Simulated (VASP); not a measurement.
Here is a VASP 6.6.1 calculation.

INCAR

```
SYSTEM = SiO2
PREC     = Accurate       ! precision mode
ENCUT    = 600            ! plane-wave cutoff, eV
EDIFF    = 1E-7           ! SCF threshold, eV
ISMEAR   = 0              ! smearing method
SIGMA    = 0.03           ! smearing width, eV
LREAL    = .FALSE.        ! projectors in reciprocal space
LASPH    = .TRUE.         ! aspherical terms in the spheres
NELM     = 80             ! most SCF steps
ALGO     = Normal         ! electronic algorithm
ISIF     = 4              ! what is computed and relaxed
LWAVE    = .FALSE.        ! write WAVECAR
LCHARG   = .FALSE.        ! write CHGCAR
GGA      = PE             ! functional
IVDW     = 12             ! dispersion correction
IBRION   = 2              ! ionic algorithm
NSW      = 40             ! ionic steps
EDIFFG   = -0.01          ! ionic threshold
KPAR     = 4
```

KPOINTS

```
regular mesh
0
G
  6 6 5
  0 0 0
```

File POSCAR:

```
SiO2                                    
1.0
    4.9437635310     -0.0000000000      0.0000000000
   -2.4718817655      4.2814248082      0.0000000000
   -0.0000000000      0.0000000000      5.4561783534
  Si              O             
     3     6
Direct
     0.5345285951607902    1.0000000000000000    0.3333333332999970
     0.0000000000000000    0.5345285951607902    0.6666666667000030
     0.4654714048392097    0.4654714048392097    0.0000000000000000
     0.1354781726754608    0.4101542331667137    0.8871536313824081
     0.5898457668332864    0.7253239395087471    0.2204869646824051
     0.2746760604912528    0.8645218273245392    0.5538202980824111
     0.4101542331667137    0.1354781726754608    0.1128463686175919
     0.7253239395087471    0.5898457668332864    0.7795130353175949
     0.8645218273245392    0.2746760604912528    0.4461797019175889
```

Potentials or basis: VASP PAW PBE potentials, release 64 (Si, O).

The run is started by

```sh
$ cat potpaw_PBE.64/Si/POTCAR potpaw_PBE.64/O/POTCAR > POTCAR
$ mpirun -np 4 vasp_std > vasp.out
```

What does it give for the dispersion energy per atom?

-0.140 eV.

Predict the energy gained by relaxing.

2.3 meV/atom.

Predict the band gap on the k mesh.

5.79 eV, indirect (least direct gap 6.08 eV).

Forces in eV/Å, atoms in the order of the input:
```
Si  -0.009  0.000  0.000
Si   0.004 -0.008  0.000
Si   0.004  0.008  0.000
O   -0.004 -0.001 -0.005
O    0.003 -0.003 -0.005
O    0.001  0.004 -0.005
O    0.001 -0.004  0.005
O   -0.004  0.001  0.005
O    0.003  0.003  0.005
```

Caveat: an odd mesh through Γ misses points on the zone boundary, where band edges often lie.

Time and hardware: the PBE+D3(BJ) relaxation behind this (9 atoms in its input) needed 4.2 min (wall time) on 4 MPI ranks of Intel Xeon Platinum 8259CL (Skylake/Cascade Lake). The host was shared with other jobs.
